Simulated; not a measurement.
Crystal: GaAs.

```
CELL_PARAMETERS angstrom
-2.47805 2.63170 1.48483
2.47805 -2.63170 1.48483
2.47805 2.63170 -1.48483
ATOMIC_POSITIONS crystal
As 0.95242 0.95242 0.00000
Ga 0.60206 0.10206 0.50000
```

Measurements of this composition are mostly on another form, of space group No. 216.

Program: an electronic-structure code. Alike in all runs: task single point; level HSE06 form with a typed share of exact exchange; potentials or basis built-in PAW; no spin polarisation; cell as given; k mesh 5 × 5 × 5; cutoff (eV) 420; smearing fermi-dirac 0.05 eV; the mesh is coarse, so values aren't converged.

Problem. Order these runs on this cell by their pressure, lowest first.
A. screening (1/Å) 0.2; share of exact exchange 0.3
B. screening (1/Å) 0.2; share of exact exchange 0.05
C. screening (1/Å) 0.4; share of exact exchange 0.25

Solution. A (-4.0 GPa), C (-2.3 GPa), B (-0.7 GPa).

Caveats: all runs use coarse meshes; the PAW data sets come from PBE, with cores solved anew for the run's functional, which leaves a small shift of forces and pressure; the thresholds are loose for stress.

Timing: 3 timed runs behind this (inputs of 2 atoms) took 29 to 40 s of wall time each, on 2 threads of Intel Xeon at 2.7 GHz. Launch command: `dft run input.yaml --threads 2 --pin off --max-ram 5632MiB --backend cpu --events-out ev --progress --plain --runs-dir out`. The hosts were shared, and the program was a development build.
